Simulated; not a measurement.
## Debugging a calculation of ScAl

The input below was meant for crystalline ScAl, with PBEsol, plane waves and PAW.

```yaml
crystal:
  lattice:
    - [3.37034897, 0.0, 0.0]
    - [0.0, 3.37034897, 0.0]
    - [0.0, 0.0, 3.37034897]
  atoms:
    - { symbol: Sc, position: [0.5, 0.5, 0.5] }
    - { symbol: Al, position: [0.0, 0.0, 0.0] }
basis:
  ecutwfc: 420
kpoints:
  mp_grid: { grid: [12, 12, 12] }
hamiltonian:
  xc: pbesol
scf:
  occupations: { method: gaussian, width: 0.1 }
output:
  forces: true
  stress: true
  eigenvalues: true
magnetization:
  spin_orbit: true
```

Command:

```bash
dft run input.yaml --threads 1 --pin off --max-ram 2560MiB --backend cpu --events-out ev --progress --plain --runs-dir out
```

Output, shortened:

```text
Error: inconsistent input (magnetization.spin_orbit, magnetization.noncollinear): true requires noncollinear: true — spin–orbit coupling acts on 2-spinor wavefunctions; set both flags
```

Task: Which fault does the input hold?
A. A smearing that washes the moments out
B. Spin-orbit coupling without non-collinear spin
C. An unconverged density accepted at the iteration limit
D. One k-point for a metal
E. An SCF threshold too tight for the iterations allowed

Result: B. The coupling acts on two-component spinors. The cure is the spin-orbit key removed, as no coupling was intended (to keep it, non-collinear spin must be switched on).

Fix:

```diff
-magnetization:
-  spin_orbit: true
```

With the mended input the run converges and gives a pressure of -1.80 GPa, no gap.

The mended run took 4.8 s on 1 thread of Intel(R) Xeon(R) Processor @ 2.70GHz, on a shared host, peak memory 0.35 GiB.